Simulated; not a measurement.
Write a Python script for the Python package of the program (0.2.0) that makes a check of forces and pressure against finite differences of LaGaO₃ (distorted cell). Use (first run): LDA, PAW, cutoff 540 eV, 4×4×4 k-points, cold smearing of 0.05 eV.

```
CELL_PARAMETERS angstrom
3.88076 0.04644 -0.00310
0.04644 3.95621 0.02234
-0.00310 0.02234 3.87458
ATOMIC_POSITIONS crystal
La 0.50041 0.50640 0.49345
Ga 0.96077 0.99064 0.01397
O 0.00329 0.48993 0.97973
O 0.01550 0.02224 0.47374
O 0.52577 0.00575 0.96849
```

`fdcheck_lagao3.py`
```python
# -*- coding: utf-8 -*-
"""Forces and pressure of LaGaO3 against finite differences of the energy, distorted."""

import warnings

import dft as az
import numpy as np

vectors0 = np.array([
    [3.88076, 0.04644, -0.0031],
    [0.04644, 3.95621, 0.02234],
    [-0.0031, 0.02234, 3.87458],
])
sites = [
    ("La", (0.50041, 0.5064, 0.49345)),
    ("Ga", (0.96077, 0.99064, 0.01397)),
    ("O", (0.00329, 0.48993, 0.97973)),
    ("O", (0.0155, 0.02224, 0.47374)),
    ("O", (0.52577, 0.00575, 0.96849)),
]


def make_crystal(cell):
    crystal = az.Crystal(lattice=az.Lattice.of(cell))
    for symbol, position in sites:
        crystal = crystal.atom(symbol, position)
    return crystal

warnings.simplefilter("ignore", az.DeckWarning)

def solve(crystal):
    return (
        crystal.calculation()
        .occupations("cold", width=0.05)
        .functional(az.Functional.LDA)
        .basis(540, xc_grid=2)
        .kpoints(4, 4, 4)
        .scf(tolerance=1e-09)
        .forces()
        .stress()
        .run(threads=1)
    ).report


centre = solve(make_crystal(vectors0))
start = make_crystal(vectors0)
# move one atom both ways along a Cartesian axis
print(f"force on atom 3 along y: analytic {centre['forces_ev_ang'][3][1]:.4f} eV/A")
for h in (0.005, 0.02):
    shift = np.eye(3)[1] * h @ np.linalg.inv(vectors0)
    plus, minus = (solve(start.move(3, to=np.array(sites[3][1]) + sign * shift))["lagrangian_ev"] for sign in (1, -1))
    print(f"  step {h} A: numerical {-(plus - minus) / (2 * h):.4f} eV/A")
# P = -dF/dV; the difference feels the change of the plane-wave count with the cell
volume = abs(np.linalg.det(vectors0))
larger, smaller = (solve(make_crystal(vectors0 * (1 + sign * 0.005) ** (1 / 3)))["lagrangian_ev"] for sign in (1, -1))
numerical = -(larger - smaller) / (0.01 * volume) * 160.21766
print(f"pressure: analytic {np.trace(centre['stress_gpa']) / 3:.3f}, numerical {numerical:.3f} GPa")
```

```console
$ python fdcheck_lagao3.py
force on atom 3 along y: analytic -0.3604 eV/A
  step 0.005 A: numerical -0.3604 eV/A
  step 0.02 A: numerical -0.3607 eV/A
pressure: analytic -3.680, numerical -3.676 GPa
```

Notes:
- The program warned that this SCF threshold is loose for forces or stresses.
- Pressure is positive in compression.
- The cell is a database structure, distorted on purpose.
- The central difference errs as the square of the step, so the shorter step is the fairer test; what remains comes from the finite grid and the SCF threshold.
- The script silences the warnings on its input, which a real study should read.
- Run time: 100 s on 1 thread of Arm Neoverse N1, on a shared host, peak memory 0.43 GiB.
